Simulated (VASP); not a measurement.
# TaN (Fm-3m) in VASP: notebook, part 2 of 2

VASP 6.6.1. The steps go on from the part before.

**5. Single point, PBE+U, collinear spin, zero start**

File INCAR:

```
ALGO = Normal
EDIFF = 1E-6
ENCUT = 520
GGA = PE
ISIF = 2
ISMEAR = 0
ISPIN = 2
LASPH = True
LCHARG = False
LDAU = True
LDAUJ = 0 0
LDAUL = 2 -1
LDAUPRINT = 1
LDAUTYPE = 2
LDAUU = 7 0
LMAXMIX = 4
LORBIT = 11
LREAL = False
LWAVE = False
MAGMOM = 0 0
NBANDS = 19
NELM = 100
PREC = Accurate
SIGMA = 0.05
```

File KPOINTS:

```
k-points
0
Gamma
  7 7 7
```

File POSCAR:

```
TaN
1.0
    0.0000000000      2.1790013100      2.1790013100
    2.1790013100      0.0000000000      2.1790013100
    2.1790013100      2.1790013100      0.0000000000
Ta N
1 1
Direct
    0.5000000000      0.5000000000      0.5000000000
    0.0000000000      0.0000000000      0.0000000000
```

Potentials or basis: VASP PAW PBE potentials, release 64 (Ta_pv, N).

On the command line:

```sh
cat potpaw_PBE.64/Ta_pv/POTCAR potpaw_PBE.64/N/POTCAR > POTCAR
mpirun -np 1 vasp_std > vasp.out
```

OUTCAR:

```text
EDIFF = 1E-6
   ENCUT = 520
   GGA = PE
   ISIF = 2
   ISMEAR = 0
   ISPIN = 2
   LASPH = True
   LORBIT = 11
   LREAL = False
   NELM = 100
   PREC = Accurate

 ion  position               nearest neighbor table
   1  0.500  0.500  0.500-   2 2.18   2 2.18   2 2.18   2 2.18   2 2.18   2 2.18
   2  0.000  0.000  0.000-   1 2.18   1 2.18   1 2.18   1 2.18   1 2.18   1 2.18

  LATTYP: Found a face centered cubic cell.
 ALAT       =     4.3580026200

  Lattice vectors:

 A1 = (   0.0000000000,   2.1790013100,   2.1790013100)
 A2 = (   2.1790013100,   0.0000000000,   2.1790013100)
 A3 = (   2.1790013100,   2.1790013100,   0.0000000000)

Analysis of symmetry for initial positions (statically):
=====================================================================
 Subroutine PRICEL returns:
 Original cell was already a primitive cell.

 Routine SETGRP: Setting up the symmetry group for a
 face centered cubic supercell.

 Subroutine GETGRP returns: Found 48 space group operations
 (whereof 48 operations were pure point group operations)
 out of a pool of 48 trial point group operations.

The static configuration has the point symmetry O_h .

Analysis of symmetry for dynamics (positions and initial velocities):
=====================================================================
 Subroutine PRICEL returns:
 Original cell was already a primitive cell.

 Routine SETGRP: Setting up the symmetry group for a
 face centered cubic supercell.

 Subroutine GETGRP returns: Found 48 space group operations
 (whereof 48 operations were pure point group operations)
 out of a pool of 48 trial point group operations.

The dynamic configuration has the point symmetry O_h .

Analysis of structural, dynamic, and magnetic symmetry:
=====================================================================
 Subroutine PRICEL returns:
 Original cell was already a primitive cell.

 Routine SETGRP: Setting up the symmetry group for a
 face centered cubic supercell.
[... 194 lines left out ...]
  ---------------------------------------------------
  free energy    TOTEN  =       -15.44731612 eV

  energy without entropy =      -15.44662361  energy(sigma->0) =      -15.44696986

 E-fermi :  10.9126     XC(G=0): -13.6170

 val. band max:       10.6018116405   @ k =  -0.2857   0.1429   0.0000
 cond. band min:      10.9536447254   @ k =   0.2857   0.0000   0.0000
 fundamental gap:      0.3518330848
 Fermi energy:        10.9126447915

 spin component 1

 k-point     1 :       0.0000    0.0000    0.0000
  band No.  band energies     occupation
      1     -26.5016      1.00000
      2     -26.5016      1.00000
      3     -26.5016      1.00000
      4      -8.8935      1.00000
      5       6.4252      1.00000
      6       6.4252      1.00000
[... 416 lines left out ...]
      5       2.3956      1.00000
      6       3.3412      1.00000
[... 11 lines left out ...]
     18      30.2316      0.00000
     19      31.0900      0.00000
 Fermi energy:        10.9126447915

 spin component 2

 k-point     1 :       0.0000    0.0000    0.0000
  band No.  band energies     occupation
      1     -26.5016      1.00000
      2     -26.5016      1.00000
      3     -26.5016      1.00000
      4      -8.8935      1.00000
      5       6.4252      1.00000
      6       6.4252      1.00000
[... 417 lines left out ...]
      6       3.3412      1.00000
[... 11 lines left out ...]
     18      30.2316      0.00000
     19      31.0900      0.00000

------------------------ aborting loop because EDIFF is reached ----------------------------------------

  FORCE on cell =-STRESS in cart. coord.  units (eV):
  Direction    XX          YY          ZZ          XY          YZ          ZX
  --------------------------------------------------------------------------------------
  -------------------------------------------------------------------------------------
  Total        5.0253644      5.0253644      5.0253644      0.0000000     -0.0000000      0.0000000
  in kB      389.1129369    389.1129369    389.1129369      0.0000000     -0.0000000      0.0000000
  external PRESSURE =     389.1129369 kB  Pullay stress =       0.0000000 kB

 VOLUME and BASIS-vectors are now :
 -----------------------------------------------------------------------------
  energy-cutoff  :      520.00
  volume of cell :       20.69
      direct lattice vectors                 reciprocal lattice vectors
     0.000000000  2.179001310  2.179001310    -0.229462918  0.229462918  0.229462918
     2.179001310  0.000000000  2.179001310     0.229462918 -0.229462918  0.229462918
     2.179001310  2.179001310  0.000000000     0.229462918  0.229462918 -0.229462918

 POSITION                                       TOTAL-FORCE (eV/Angst)
 -----------------------------------------------------------------------------------
      2.17900      2.17900      2.17900         0.000000      0.000000     -0.000000
      0.00000      0.00000      0.00000        -0.000000     -0.000000      0.000000
 -----------------------------------------------------------------------------------
    total drift:                                0.000000     -0.000000     -0.000000

  FREE ENERGIE OF THE ION-ELECTRON SYSTEM (eV)
  ---------------------------------------------------
  free  energy   TOTEN  =       -15.4473161160 eV

  energy  without entropy=      -15.4466236124  energy(sigma->0) =      -15.44696986

 total charge

# of ion       s       p       d       tot
------------------------------------------
    1        0.304   6.261   2.228   8.794
    2        1.232   2.613   0.000   3.845
--------------------------------------------------
tot          1.536   8.874   2.228  12.639

 magnetization (x)

# of ion       s       p       d       tot
------------------------------------------
    1        0.000  -0.000   0.000   0.000
    2       -0.000  -0.000   0.000  -0.000
--------------------------------------------------
tot         -0.000  -0.000   0.000   0.000
```

stdout:

```text
POSCAR found type information on POSCAR TaN
 POSCAR found :  2 types and       2 ions
 scaLAPACK will be used
 LDA part: xc-table for (Slater+PW92), standard interpolation
 POSCAR, INCAR and KPOINTS ok, starting setup
 FFT: planning ... GRIDC
 FFT: planning ... GRID_SOFT
 FFT: planning ... GRID
 WAVECAR not read
 entering main loop
```

Run time: 17 s. Hardware: 1 thread of Intel Xeon Platinum 8375C at 2.90GHz (Ice Lake), shared host; peak memory 0.15 GiB.

Results:

| Quantity | Value |
| --- | --- |
| Free energy | -15.4473 eV |
| Pressure | 38.9 GPa |
| Band gap on the k mesh | none (metal or under the smearing width) |
| Net moment | 0.00 μB per cell |
| Valence electrons inside the program's atomic spheres | Ta 8.79; N 3.85 |

Eigenvalues of the final occupation matrices:
```
    site  spin  trace               eigenvalues
site 1 d     1   1.14  0.19 0.19 0.25 0.25 0.25
site 1 d     2   1.14  0.19 0.19 0.25 0.25 0.25
```

Caveat: the pressure on the cell as given is tens of GPa. Spin-orbit coupling is left out, which matters for the levels of Ta.

**6. Single point, PBE+U, collinear spin, random start**

File INCAR:

```
SYSTEM = TaN
ALGO = Normal ; EDIFF = 1E-6
ENCUT = 520 ; GGA = PE
ISIF = 2 ; ISMEAR = 0
ISPIN = 2 ; LASPH = .True.
LCHARG = .True. ; LDAU = .True.
LDAUJ = 0 0 ; LDAUL = 2 -1
LDAUPRINT = 1 ; LDAUTYPE = 2
LDAUU = 7 0 ; LELF = .True.
LMAXMIX = 4 ; LORBIT = 11
LREAL = .False. ; LVHAR = .True.
LWAVE = .False. ; MAGMOM = 0.42 0
NELM = 60 ; PREC = Accurate
SIGMA = 0.05
```

File KPOINTS:

```
k-points
0
Gamma
  7 7 7
  0 0 0
```

POSCAR is that of step 5.

Potentials or basis: VASP PAW PBE potentials, release 64 (Ta_pv, N).

On the command line:

```sh
cat potpaw_PBE.64/Ta_pv/POTCAR potpaw_PBE.64/N/POTCAR > POTCAR
mpirun -np 1 vasp_std > vasp.out
```

Run time: 13 s. Hardware: 1 thread of Intel Xeon Platinum 8375C at 2.90GHz (Ice Lake), shared host; peak memory 0.15 GiB.

It converged, with:

```yaml
Free_energy: -15.4473 eV
Pressure: 38.9 GPa
Band_gap_on_the_k_mesh: none (metal or under the smearing width)
Net_moment: 0.00 μB per cell
Valence_electrons_inside_the_program's_atomic_spheres: Ta 8.79; N 3.85
```

Levels at points of the mesh, in eV from the Fermi level:
Spin up:
```csv
k point,band 5,band 6,band 7,band 8,band 9,band 10,band 11,band 12
"(0.00, 0.00, 0.00)",-4.49,-4.49,-4.49,-2.20,-2.20,-2.20,0.55,0.90
```
Spin down:
```csv
k point,band 4,band 5,band 6,band 7,band 8,band 9,band 10,band 11,band 12
"(0.00, 0.00, 0.00)",-19.81,-4.49,-4.49,-4.49,-2.20,-2.20,-2.20,0.55,0.90
```

Eigenvalues of the final occupation matrices:
| site | spin | trace | eigenvalues |
| --- | --- | --- | --- |
| site 1 d | 1 | 1.14 | 0.19 0.19 0.25 0.25 0.25 |
| site 1 d | 2 | 1.14 | 0.19 0.19 0.25 0.25 0.25 |

Caveat: the pressure on the cell as given is tens of GPa. Spin-orbit coupling is left out, which matters for the levels of Ta.

**7. Single point, PBE+U, collinear spin, ferromagnetic start**

File INCAR:

```
SYSTEM = TaN
  PREC = Accurate
  ENCUT = 520
  EDIFF = 1E-7
  ISMEAR = 0
  SIGMA = 0.05
  LREAL = .False.
  LASPH = .True.
  NELM = 80
  ALGO = Fast
  ISIF = 2
  LWAVE = .False.
  LCHARG = .True.
  ISPIN = 2
  MAGMOM = 0.5 0
  LORBIT = 11
  NUPDOWN = 2
  LMAXMIX = 4
  LDAU = .True.
  LDAUTYPE = 2
  LDAUL = 2 -1
  LDAUU = 7 0
  LDAUJ = 0 0
  LDAUPRINT = 1
  GGA = PE
  LELF = .True.
  LVHAR = .True.
  NBANDS = 19
```

File KPOINTS:

```
Automatic mesh
0
Gamma
  7 7 7
  0 0 0
```

POSCAR is that of step 6.

On the command line:

```sh
cat potpaw_PBE.64/Ta_pv/POTCAR potpaw_PBE.64/N/POTCAR > POTCAR
mpirun -np 1 vasp_std > vasp.out
```

Wall time 22 s (1 thread of Intel Xeon Platinum 8375C at 2.90GHz (Ice Lake), shared host); peak memory 0.15 GiB.

Results (log left out):

```yaml
Free_energy: -14.0091 eV
Pressure: 68.2 GPa
Net_moment: 2.00 μB per cell
Site_moments: Ta +1.38; N +0.12 μB
Valence_electrons_inside_the_program's_atomic_spheres: Ta 8.93; N 3.87
```

Eigenvalues of the final occupation matrices:
| site | spin | trace | eigenvalues |
| --- | --- | --- | --- |
| site 1 d | 1 | 1.89 | 0.20 0.20 0.50 0.50 0.50 |
| site 1 d | 2 | 0.52 | 0.06 0.06 0.06 0.18 0.18 |

Caveat: the moment is held away from its start; the pressure on the cell as given is tens of GPa; the total moment is fixed, so each spin has its own Fermi level.

**8. The reference run**

An earlier run on the cell as given: functional PBE; potentials or basis VASP PAW PBE potentials, release 64 (Ta_pv, N); cutoff 520 eV; k mesh 10 × 10 × 10; occupations fermi-dirac, width 0.05 eV; no spin polarisation.

* Pressure: 15.4 GPa
* Band gap on the k mesh: none (metal or under the smearing width)

**9. Summary**

```tsv
level	spin	U	fixed moment (μB)	k mesh	smearing	gap on the mesh (eV)	pressure (GPa)	moment (μB)
PBEsol+U	collinear, ferromagnetic start	Ta d U = 6 eV	4	7 × 7 × 7	gaussian 0.05 eV	-	113.9	4.00
PBE+U	collinear, ferromagnetic start	Ta d U = 7 eV	-	7 × 7 × 7	gaussian 0.05 eV	none	38.9	0.00
PBE+U	collinear, zero start	Ta d U = 7 eV	-	7 × 7 × 7	gaussian 0.05 eV	none	38.9	0.00
PBE+U	collinear, random start	Ta d U = 7 eV	-	7 × 7 × 7	gaussian 0.05 eV	none	38.9	0.00
PBE+U	collinear, ferromagnetic start	Ta d U = 7 eV	2	7 × 7 × 7	gaussian 0.05 eV	-	68.2	2.00
PBE	off	-	-	10 × 10 × 10	fermi-dirac 0.05 eV	none	15.4	-
```

Alike in all rows: task single point; potentials or basis VASP PAW PBE potentials, release 64 (Ta_pv, N); cell as given; cutoff (eV) 520.

Every run on the cell as given and a fine mesh finds a metal. The pressure there spans 15.4 GPa (PBE) to 113.9 GPa (PBEsol+U); a positive pressure means that this level wants a larger cell, a negative one a smaller.

Caveats: the pressure on the cell as given is tens of GPa (some runs); the moment is held away from its start (some runs); the total moment is fixed, so each spin has its own Fermi level (some runs); the PAW data sets were made with another functional, which shifts forces and pressure a little (some runs); so large a pressure means that the cell lies far from this level's equilibrium, or that cutoff or potentials fall short (some runs).

Absolute energies hang on the potentials; compare differences alone.
